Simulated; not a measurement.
Molecular dynamics on a 2×2×1 supercell (12 atoms) of TiSe2 (P-3m1), relaxed with r2SCAN+rVV10. Forces come from r2SCAN: constant energy and volume (NVE), velocities drawn at 800 K, steps of 1.5 fs. Computed, non-magnetic; the trajectory is short and the cell small, so nothing here is a converged average.

```yaml
crystal:
  lattice:
    - [7.0840505072, 1.0e-10, 0.0]
    - [-3.5420252537, 6.1349677009, 0.0]
    - [0.0, 0.0, 6.0915083701]
  atoms:
    - { symbol: Ti, position: [0.0, 0.0, 0.0] }
    - { symbol: Se, position: [0.1666666667, 0.3333333333, 0.2498691936] }
    - { symbol: Se, position: [0.3333333333, 0.1666666667, 0.7501308064] }
    - { symbol: Ti, position: [0.0, 0.5, 0.0] }
    - { symbol: Se, position: [0.1666666667, 0.8333333333, 0.2498691936] }
    - { symbol: Se, position: [0.3333333333, 0.6666666667, 0.7501308064] }
    - { symbol: Ti, position: [0.5, 0.0, 0.0] }
    - { symbol: Se, position: [0.6666666667, 0.3333333333, 0.2498691936] }
    - { symbol: Se, position: [0.8333333333, 0.1666666667, 0.7501308064] }
    - { symbol: Ti, position: [0.5, 0.5, 0.0] }
    - { symbol: Se, position: [0.6666666667, 0.8333333333, 0.2498691936] }
    - { symbol: Se, position: [0.8333333333, 0.6666666667, 0.7501308064] }
kpoints:
  mp_grid: { grid: [3, 3, 3] }
hamiltonian:
  xc: r2scan
scf:
  occupations: { method: fermi_dirac, width: 0.069 }
md:
  ensemble: nve
  temperature: 800
  timestep: 1.5
  n_steps: 30
  initial_velocities: maxwell_boltzmann
  seed: 4629
```

Command: `dft run input.yaml --threads 4 --pin off --max-ram 3686MiB --backend cpu --events-out ev --progress --plain --runs-dir out`. It ended after 7.6 min on 4 threads of Arm Neoverse N1, on a shared host, load about 0.7 per core; peak host memory 1.8 GiB.

```tsv
step	t (fs)	T (K)	free energy F from step 0 (meV/atom)	kinetic energy (meV/atom)	largest force (eV/Å)
0	0	800	0.0	94.8	0.01
1	1.5	798	0.2	94.6	0.13
2	3	793	0.8	94.0	0.25
3	4.5	784	1.9	92.9	0.37
4	6	771	3.4	91.4	0.49
5	7.5	755	5.3	89.5	0.60
6	9	736	7.5	87.2	0.71
7	10.5	714	10.2	84.6	0.81
8	12	690	13.1	81.7	0.92
9	13.5	663	16.3	78.5	1.03
10	15	634	19.7	75.1	1.13
11	16.5	603	23.3	71.5	1.24
12	18	572	27.0	67.8	1.36
13	19.5	541	30.8	64.0	1.47
14	21	509	34.5	60.3	1.57
15	22.5	478	38.2	56.6	1.66
16	24	448	41.7	53.1	1.75
```

The temperature goes from 800 K to 448 K in 24 fs. The atoms start on their lattice sites with kinetic energy alone, so much of it first passes into potential energy. The conserved energy stays within 0.03 meV an atom. By the last step the atoms have moved 0.12 Å in the root mean square, the drift of the whole cell taken out, 0.22 Å at most. The job's limit cut the run after 16 of 30 steps.

Positions (Å) and forces (eV/Å) at step 16:
```
Ti  -0.073   0.002   0.106    -0.863  -0.215  -0.886
Se   0.000   2.034   1.556    -0.032   0.430  -0.155
Se   1.849   1.003   4.436    -0.272   0.429   0.573
Ti  -1.609   3.167  -0.008    -1.208  -1.214   0.365
Se  -1.839   5.153   1.497     0.615  -0.447   0.715
Se  -0.071   4.047   4.586     0.912   0.491  -0.688
Ti   3.327   0.075  -0.011     1.561   0.396   0.168
Se   3.514   2.041   1.604    -0.270  -0.151  -0.971
Se   5.408   0.951   4.570    -0.502   0.371   0.344
Ti   1.807   3.035  -0.047     0.625   0.203   0.390
Se   1.769   5.117   1.539    -0.124  -0.205  -0.312
Se   3.593   4.106   4.553    -0.441  -0.088   0.456
```
